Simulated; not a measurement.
Theory: DFT PBE, scalar-relativistic, plane waves, PAW.

Levels along Γ–M–K–Γ–A–L–H–A | L–M | H–K, in eV from a zero inside the gap, sorted by energy at each point. Points in fractions of the primitive reciprocal vectors: Γ (0.000 0.000 0.000), M (0.500 0.000 0.000), K (0.333 0.333 0.000), A (0.000 0.000 0.500), L (0.500 0.000 0.500), H (0.333 0.333 0.500).
```csv
point,"k (1/Å, with 2π)",band 5,band 6,band 7,band 8,band 9,band 10,band 11
Γ,0.000,-1.89,-1.09,-0.98,-0.98,1.37,2.13,3.24
-,0.133,-1.98,-1.34,-1.13,-1.02,1.71,2.39,3.16
-,0.267,-2.21,-2.11,-1.27,-1.15,2.06,2.80,3.33
-,0.400,-2.99,-2.49,-1.52,-1.33,1.84,3.04,3.64
-,0.533,-3.85,-2.74,-1.89,-1.52,1.50,2.96,3.33
-,0.666,-4.54,-2.95,-2.33,-1.68,1.23,2.67,3.14
-,0.800,-4.54,-3.07,-2.76,-1.78,1.04,2.46,3.02
M,0.933,-4.42,-3.12,-2.96,-1.82,0.98,2.39,2.98
-,1.010,-4.41,-3.22,-2.97,-1.92,1.14,2.40,2.99
-,1.087,-4.39,-3.46,-2.99,-2.17,1.58,2.25,3.26
-,1.164,-4.38,-3.74,-3.03,-2.51,1.98,2.20,3.78
-,1.241,-4.49,-3.88,-3.10,-2.84,1.71,2.94,4.36
-,1.318,-4.71,-3.83,-3.20,-3.12,1.49,3.75,4.63
-,1.395,-4.90,-3.70,-3.34,-3.30,1.35,4.55,4.85
K,1.472,-4.98,-3.52,-3.52,-3.36,1.31,5.03,5.03
-,1.626,-4.69,-3.95,-3.17,-3.08,1.48,4.37,4.75
-,1.780,-4.36,-4.09,-2.74,-2.57,1.94,3.70,4.12
-,1.934,-4.34,-3.42,-2.21,-2.07,2.53,3.20,3.65
-,2.087,-3.51,-2.74,-1.70,-1.64,2.74,2.93,3.44
-,2.241,-2.60,-2.13,-1.33,-1.29,2.41,2.88,3.01
-,2.395,-2.03,-1.42,-1.14,-1.05,1.80,2.46,3.11
Γ,2.549,-1.89,-1.09,-0.98,-0.98,1.37,2.13,3.24
-,2.620,-1.88,-1.23,-0.99,-0.99,1.39,2.25,3.25
-,2.690,-1.85,-1.58,-1.04,-1.04,1.44,2.54,3.28
-,2.760,-1.81,-1.81,-1.10,-1.10,1.53,2.79,3.32
-,2.831,-1.75,-1.75,-1.18,-1.18,1.65,2.78,3.39
-,2.901,-1.67,-1.67,-1.28,-1.28,1.80,2.61,3.49
-,2.971,-1.58,-1.58,-1.38,-1.38,1.98,2.40,3.61
A,3.042,-1.48,-1.48,-1.48,-1.48,2.18,2.18,3.76
-,3.175,-1.78,-1.78,-1.56,-1.56,2.46,2.46,3.62
-,3.308,-2.37,-2.37,-1.75,-1.75,2.63,2.63,3.75
-,3.442,-2.80,-2.80,-1.99,-1.99,2.26,2.26,3.97
-,3.575,-2.89,-2.89,-2.23,-2.23,1.86,1.86,3.48
-,3.708,-2.78,-2.78,-2.42,-2.42,1.56,1.56,2.90
-,3.841,-2.66,-2.66,-2.54,-2.54,1.38,1.38,2.47
L,3.975,-2.60,-2.60,-2.58,-2.58,1.33,1.33,2.31
-,4.052,-2.81,-2.81,-2.46,-2.46,1.42,1.42,2.37
-,4.129,-3.11,-3.11,-2.39,-2.39,1.62,1.62,2.60
-,4.206,-3.47,-3.47,-2.33,-2.33,1.81,1.81,3.03
-,4.283,-3.81,-3.81,-2.28,-2.28,1.95,1.95,3.55
-,4.360,-4.09,-4.09,-2.23,-2.23,2.04,2.04,3.83
-,4.437,-4.28,-4.28,-2.20,-2.20,2.09,2.09,3.79
H,4.513,-4.34,-4.34,-2.19,-2.19,2.10,2.10,3.74
-,4.667,-4.14,-4.14,-2.25,-2.25,2.11,2.11,3.89
-,4.821,-3.66,-3.66,-2.43,-2.43,2.26,2.26,4.04
-,4.975,-3.10,-3.10,-2.62,-2.62,2.53,2.53,3.99
-,5.129,-2.81,-2.81,-2.38,-2.38,2.77,2.77,3.73
-,5.283,-2.50,-2.50,-1.90,-1.90,2.91,2.91,3.39
-,5.437,-1.86,-1.86,-1.59,-1.59,2.54,2.54,3.55
A,5.591,-1.48,-1.48,-1.48,-1.48,2.18,2.18,3.76
L,5.591,-2.60,-2.60,-2.58,-2.58,1.33,1.33,2.31
-,5.661,-2.90,-2.71,-2.43,-2.40,1.16,1.43,2.40
-,5.732,-3.24,-2.83,-2.33,-2.29,1.10,1.37,2.71
-,5.802,-3.58,-2.93,-2.40,-2.14,1.22,1.25,2.96
-,5.872,-3.90,-3.01,-2.56,-2.01,1.14,1.48,3.17
-,5.943,-4.17,-3.07,-2.75,-1.91,1.05,1.83,3.23
-,6.013,-4.35,-3.10,-2.90,-1.84,1.00,2.19,3.12
M,6.083,-4.42,-3.12,-2.96,-1.82,0.98,2.39,2.98
H,6.083,-4.34,-4.34,-2.19,-2.19,2.10,2.10,3.74
-,6.154,-4.50,-4.17,-2.26,-2.26,2.21,2.21,3.21
-,6.224,-4.64,-3.98,-2.46,-2.46,2.50,2.50,2.71
-,6.294,-4.76,-3.80,-2.72,-2.72,2.25,2.94,2.94
-,6.365,-4.86,-3.63,-3.01,-3.01,1.86,3.48,3.48
-,6.435,-4.92,-3.48,-3.26,-3.26,1.56,4.07,4.07
-,6.505,-4.97,-3.45,-3.45,-3.39,1.37,4.66,4.66
K,6.576,-4.98,-3.52,-3.52,-3.36,1.31,5.03,5.03
```

The cell has space group P6_3mc, 4 atoms and 16 electrons in the valence of the PAW potentials, and holds 2 elements, among them P; it is relaxed at this level.

Cutoff 420 eV, k mesh 12×12×4. No spin polarisation.

Question: Which material gives these bands?

Answer: AlP, conventional cell a = 3.888 Å, b = 3.888 Å, c = 6.381 Å, α = 90.00°, β = 90.00°, γ = 120.00°. Other compounds weren't ruled out.

It was relaxed from a Materials Project cell.

Wall times with 4 atoms in the input, where recorded: PBE cell relaxation, 34 s; PBE single point, 1.8 min. They ran on one thread of Intel Xeon at 2.7 GHz. Launch command: `dft run input.yaml --threads 1 --pin off --max-ram 2560MiB --backend cpu --events-out ev --progress --plain --runs-dir out`. This isn't a like-for-like benchmark. The hosts were shared with other jobs. The program was a development build.
